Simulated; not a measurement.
**Structure relaxation of Sc₂Co**

The calculation used an electronic-structure code, DFT PBE, scalar-relativistic, plane waves, PAW. Cutoff 420 eV, Γ-centred k mesh, Gaussian smearing, no spin polarisation in the final step.

A relaxed cell is given with its space group left out.

```xyz
6
Lattice="-3.1513 3.1513 2.8152 3.1513 -3.1513 2.8152 3.1513 3.1513 -2.8152" Properties=species:S:1:pos:R:3 pbc="T T T"
Sc    1.1222    4.2735    0.0000
Sc    2.0291    1.1222    0.0000
Sc    2.0291   -1.1222    2.8152
Sc    1.1222    2.0291    2.8152
Co    0.0000    0.0000    1.4076
Co    0.0000    0.0000    4.2229
```

Formation energies are uncorrected and refer to the elements' standard structures at the same level.

Q: What space group does it have?

A: I4/mcm (No. 140). Conventional cell: a = 6.303 Å, c = 5.630 Å. Sc has 4 Co at 2.71 Å and 2 Sc at 3.09 Å (next Sc at 3.17 Å); Co has 8 Sc at 2.71 Å and 2 Co at 2.82 Å.

Q: What is its formation energy per atom?

A: -0.25 eV/atom.

Q: Is it a metal?

A: Yes, bands cross the Fermi level on the 10×10×10 mesh.

The final run used a 10×10×10 mesh on its 6-atom cell and 0.10 eV smearing. For metals, differences of a few meV/atom aren't resolved.

Cost: 2 runs of about 3 core-minutes in all, on Arm Neoverse V2 (shared hosts).